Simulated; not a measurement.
HfTe2: the effect of target pressure

Crystal: HfTe2.

```
CELL_PARAMETERS angstrom
3.99240 0.00000 0.00000
-1.99620 3.45752 0.00000
0.00000 0.00000 7.03236
ATOMIC_POSITIONS crystal
Hf 0.00000 0.00000 0.00000
Te 0.66667 0.33333 0.75270
Te 0.33333 0.66667 0.24730
```

The cell is a database's computed one.

Alike in all runs:

```yaml
Program: an electronic-structure code
Task: relaxation of cell and atoms
Functional: PBEsol
Potentials_or_basis: all-electron LAPW, scalar-relativistic
Basis_error_allowed: 0.002 eV/atom
k_mesh: 8 × 8 × 4
Occupations: fermi-dirac, width 0.05 eV
Spin: no spin polarisation
```

Each run relaxes the cell or the atoms first.

```tsv
target pressure	relaxed volume (Å³/atom)
0 GPa	28.68
5 GPa	25.55
10 GPa	23.90
20 GPa	21.64
30 GPa	?
```

What does the run with target pressure 30 GPa give?

Relaxed volume 20.16 Å³/atom.

Worked out: In Murnaghan's law V^(-B') rises as a straight line in P. The other rows fit best with B' = 4.9, V0 = 28.69 Å³/atom and B0 = 33 GPa, which gives 20.29 Å³/atom at 30 GPa, against the run's 20.16.

Caveats: this functional lacks dispersion, which binds the layers, so the pressure and a relaxed spacing across them are unreliable; the volume moved by over 15 % (some runs).

Time and hardware: 5 timed runs behind this (PBEsol cell relaxation; inputs of 3 atoms) took 2.3 to 2.8 min of wall time each (median 2.7 min), on 2 threads of Intel Xeon at 2.5 GHz (Skylake/Cascade Lake). Launch command: `dft run input.yaml --threads 2 --pin off --max-ram 8192MiB --backend cpu --events-out ev --progress --plain --runs-dir out`. The hosts were shared, and the program was a development build.
